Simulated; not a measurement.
An 8-atom cell of BaZnAsF (P4/nmm) from a materials database was relaxed with 4 functionals in a plane-wave code, cell and atoms free, the symmetry of the start kept (meshes: PBE 6×6×4, r2SCAN 6×6×4, PBEsol 6×6×4, LDA 6×6×4). Spin-unpolarised throughout; all numbers are computed.

The PBEsol result:
```cif
data_structure
_symmetry_space_group_name_H-M 'P4/nmm:1'
_symmetry_Int_Tables_number 129
_cell_length_a 4.1939
_cell_length_b 4.1939
_cell_length_c 9.4022
_cell_angle_alpha 90.000
_cell_angle_beta 90.000
_cell_angle_gamma 90.000
_cell_volume 165.37
loop_
_atom_site_label
_atom_site_type_symbol
_atom_site_symmetry_multiplicity
_atom_site_Wyckoff_symbol
_atom_site_fract_x
_atom_site_fract_y
_atom_site_fract_z
_atom_site_occupancy
Ba1 Ba 2 c 0.00000 0.50000 0.83553 1
Zn1 Zn 2 b 0.50000 0.50000 0.50000 1
As1 As 2 c 0.00000 0.50000 0.34220 1
F1 F 2 a 0.50000 0.50000 0.00000 1
```

Space group P4/nmm (No. 129), tetragonal; a = 4.194 Å, c = 9.402 Å in the conventional setting, 20.67 Å³ an atom. Ba has 4 F at 2.61 Å and 4 As at 3.40 Å; Zn has 4 As at 2.57 Å; As has 4 Zn at 2.57 Å and 4 Ba at 3.40 Å; F has 4 Ba at 2.61 Å.

Task: Order the functionals by the relaxed volume, smallest first.
A. PBEsol
B. r2SCAN
C. LDA
D. PBE

Result: C (19.88 Å³/atom), A (20.67 Å³/atom), B (21.42 Å³/atom), D (21.91 Å³/atom).

Task: What lattice does PBE give?

Result: a = 4.270 Å, c = 9.614 Å; the volume differs by +6.0 % from PBEsol's. Around Ba lie 4 F at 2.65 Å and 4 As at 3.48 Å; around Zn lie 4 As at 2.61 Å; around As lie 4 Zn at 2.61 Å and 4 Ba at 3.48 Å (further sites aren't listed).

Task: What lattice does r2SCAN give?

Result: a = 4.235 Å, c = 9.557 Å; the volume differs by +3.6 % from PBEsol's. Ba has 4 F at 2.63 Å and 4 As at 3.46 Å; Zn has 4 As at 2.58 Å; As has 4 Zn at 2.58 Å and 4 Ba at 3.46 Å (further sites aren't listed).

Task: Held at the r2SCAN cell, what mean stress do LDA and PBE find, and does its sign point to their own minimum?

Result: Yes. LDA -4.20 GPa, and its relaxed volume is -7.2 % from r2SCAN's; PBE +1.51 GPa, and its relaxed volume is +2.3 % from r2SCAN's. Compression counts positive, so a positive stress asks for a larger cell.

Wall time of the runs with 8 atoms in the input: LDA single point, 6 s; PBE band structure, 8.3 s; PBE relaxation, 31 s; LDA relaxation, 44 s; r2SCAN relaxation, 44 s; PBEsol relaxation, 49 s. They ran on 4 threads of Intel Xeon Platinum 8488C (Sapphire Rapids). Launch command: `dft run input.yaml --threads 4 --pin off --max-ram 7372MiB --backend cpu --events-out ev --progress --plain --runs-dir out`. The times give a sense of scale, and aren't a controlled comparison. The hosts were shared, so the times are rough. The program was a development build.
